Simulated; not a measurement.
## TiSe: equation of state with PBEsol

The system is TiSe.

```
Se Ti
1.0
     3.55900    0.00000    0.00000
    -1.77950    3.08218    0.00000
     0.00000    0.00000    6.22000
Se Ti
2 2
Direct
  0.66667 0.33333 0.75000
  0.33333 0.66667 0.25000
  0.00000 0.00000 0.50000
  0.00000 0.00000 0.00000
```

```
Program             : unnamed code
Task                : equation of state
Functional          : PBEsol
Potentials or basis : all-electron LAPW, scalar-relativistic
Basis error allowed : 0.002 eV/atom
k mesh              : 9 × 9 × 5
Occupations         : fermi-dirac, width 0.05 eV
Spin                : no spin polarisation
```

```json
{"Equilibrium volume": "16.97 Å³/atom", "Bulk modulus at fixed shape and positions": "123 GPa", "Pressure derivative of the bulk modulus": "4.4"}
```

Energy against volume, from the lowest point:
```tsv
volume (Å³/atom)	energy (meV/atom)
16.034	21.71
16.375	8.30
16.716	1.26
17.058	0.00
17.399	3.85
17.740	12.32
18.081	24.92
```

All runs of the series together: 100 s on 2 threads of Arm Neoverse V1 (shared host).

Caveat: the cell was scaled at fixed shape and fractional positions, which overstates the stiffness of a crystal with free parameters, most of all of layers and chains.
